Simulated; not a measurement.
**Random displacements in Ga2AsP**

The calculation used an electronic-structure code, DFT PBEsol, scalar-relativistic, plane waves, PAW. The runs took a 420 eV cutoff, a Γ-centred 12×12×12 mesh and Gaussian smearing (0.05 eV). No spin polarisation. Energies are free energies at this smearing, counted from the undisturbed cell; pressure is positive in compression.

The undisturbed cell (as given, not relaxed at this level, and it needn't be the usual structure):

```xyz
4
Lattice="1.9651 1.1346 6.4173 -1.9651 1.1346 6.4173 0.0000 -2.2691 6.4173" Properties=species:S:1:pos:R:3 pbc="T T T"
Ga    0.0000    0.0000   19.2047
Ga    0.0000    0.0000    9.6739
P     0.0000    0.0000   12.0328
As    0.0000    0.0000    2.4052
```

After a displacement of all atoms with no net shift and a strain of the cell, the run gives ΔE = 190.0 meV/atom; stress (xx, yy, zz, yz, xz, xy; compression positive) (10.50, -2.39, -1.62, -1.15, -1.54, 1.16) GPa.

```
atom Fx (eV/Å) Fy Fz
 Ga1     -0.982  -1.758   0.645
 Ga2      0.917  -1.232  -0.652
  P3      0.845   2.056  -1.552
 As4     -0.780   0.933   1.559
```

(1) Which displacements (Å, in the unstrained cell) and strain were applied?

## Answers

(1)
| atom | ux | uy | uz |
| --- | --- | --- | --- |
| Ga1 | 0.09 | -0.05 | -0.05 |
| Ga2 | -0.14 | 0.22 | 0.11 |
| P3 | 0.06 | -0.22 | 0.08 |
| As4 | -0.01 | 0.05 | -0.14 |
Strain (Voigt, engineering shear): (-0.0445, 0.0141, 0.0168, -0.0322, 0.0488, 0.0040).

Cost: 1 run of about 1.8 core-minutes, on Intel Xeon 6975P-C (Granite Rapids) (shared hosts).